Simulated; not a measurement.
# B2W: strong compression

The task here is to estimate one member of a computed series from the others.

Program: an electronic-structure code. Level of theory: DFT PBE, with the methods named in each step. These are calculated values, not measurements.

2 further runs of the same task are left out: 2 that didn't finish.

### The structure to begin with

The structure is hexagonal, space group P6/mmm (No. 191). Conventional cell: a = 3.020 Å, b = 3.020 Å, c = 3.050 Å, α = 90.00°, β = 90.00°, γ = 120.00°. B (site symmetry -6m2) is surrounded by 3 B at 1.74 Å and 6 W at 2.32 Å. Around W (site symmetry 6/mmm) lie 12 B at 2.32 Å.

Structure file:

```
CELL_PARAMETERS angstrom
3.02000 0.00000 0.00000
-1.51000 2.61540 0.00000
0.00000 0.00000 3.05000
ATOMIC_POSITIONS crystal
B 0.33333 0.66667 0.50000
B 0.66667 0.33333 0.50000
W 0.00000 0.00000 0.00000
```

Whether this phase is the stable one at these pressures isn't tested.

Atoms are numbered in the order of the input: B1, B2, W3.

The first run:

The input, input.yaml:

```yaml
crystal:
  lattice:
    - [3.02, 0.0, 0.0]
    - [-1.51, 2.6153967194, 0.0]
    - [0.0, 0.0, 3.05]
  atoms:
    - { symbol: B, position: [0.3333333333, 0.6666666667, 0.5] }
    - { symbol: B, position: [0.6666666667, 0.3333333333, 0.5] }
    - { symbol: W, position: [0.0, 0.0, 0.0] }
kpoints:
  mp_grid: { grid: [14, 14, 12] }
  band_path:
    path:
      - [0.0, 0.0, 0.0]
      - [0.5, 0.0, 0.0]
      - [0.3333333333, 0.3333333333, 0.0]
      - [0.0, 0.0, 0.0]
      - [0.0, 0.0, 0.5]
      - [0.5, 0.0, 0.5]
      - [0.3333333333, 0.3333333333, 0.5]
      - [0.0, 0.0, 0.5]
      - [0.5, 0.0, 0.5]
    npoints: 14
scf:
  occupations: { method: fermi_dirac, width: 0.05 }
hamiltonian:
  xc: pbe
  pseudopotentials: { kind: all_electron, lapw: { basis_error: 0.001 } }
output:
  forces: true
  stress: true
  eigenvalues: true
  populations: true
```

Command:

```
> dft run input.yaml --threads 1 --pin off --max-ram 3072MiB --backend cpu --events-out ev --progress --plain --runs-dir out
```

Among the steps run: The reference volume, LAPW; Volume scaled by 0.85, LAPW; Volume scaled by 0.75, LAPW; Volume scaled by 0.45, LAPW; Volume scaled by 0.45, crystal datasets.

One of the session's tables, all rows but one given; the rest of the session is left out.

| method | volume over the first | volume (Å³/atom) | pressure (GPa) |
| --- | --- | --- | --- |
| LAPW | 1 | 8.030 | 37.51 |
| LAPW | 0.85 | 6.826 | 141.54 |
| LAPW | 0.75 | ? | ? |
| LAPW | 0.45 | 3.614 | 1704.08 |
| PAW | 1 | 8.030 | 37.58 |
| PAW | 0.85 | 6.826 | 142.12 |
| PAW | 0.75 | 6.023 | 271.10 |
| PAW | 0.45 | 3.614 | 1717.73 |
| crystal datasets | 0.45 | 3.614 | 1704.09 |

Estimate the missing values for LAPW, 0.75.

The run gave: volume (Å³/atom): 6.023; pressure (GPa): 269.80.

To keep in mind: Rows by PAW come from runs of the same series that aren't printed here. Warnings in the runs' records: gradients without spin orbit, crystal datasets made.

Cost: 9 timed runs behind this (inputs of 3 atoms) needed 1.9 to 33 s of wall time each (median 14 s), on one thread of AMD EPYC 9R45 (Zen 5). The hosts were shared with other jobs. The program was a development build.
